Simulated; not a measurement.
BeCo: how the free axis answers a strain

BeCo, Pm-3m, a = 2.566 Å. The structure is a COD entry; whether it is the stable form wasn't checked. The program: PBEsol, PAW, 420 eV, Γ-centred 20×20×20 mesh on 2 atoms, Gaussian smearing 0.10 eV; collinear spin, largest moment 0.4 μB. Series: uniaxial strain along c, with a, b and atoms relaxed; x is the strain in per cent. y is the change of a in per cent of 2.566 Å.

```
x (%) y (%)
 -3.0   0.95
 -2.0      ?
 -1.0   0.30
  0.0   0.00
  1.0  -0.31
  2.0  -0.61
  3.0  -0.90
```

Question: Fit y = c1 x + c2 x² to the other rows, say what c1 measures, and predict the missing y.

Answer: Least squares on the rows shown. y = −0.3084 x + 0.002594 x². So −c1 = 0.308 is Poisson's ratio for this pair of axes. At x = -2.0 the fit asked for gives 0.63 %. The run gave 0.62 %, so the fit is 0.01 % too high, within twice the rms miss on the fitted rows (0.006 %).

Run times: 7 of the runs behind this (inputs of 2 atoms) needed 17 s to 1.7 min of wall time each (median 1.7 min), on one thread of Arm Neoverse V1 or Arm Neoverse V2. The hosts were shared, so the times are rough. The program was a development build.
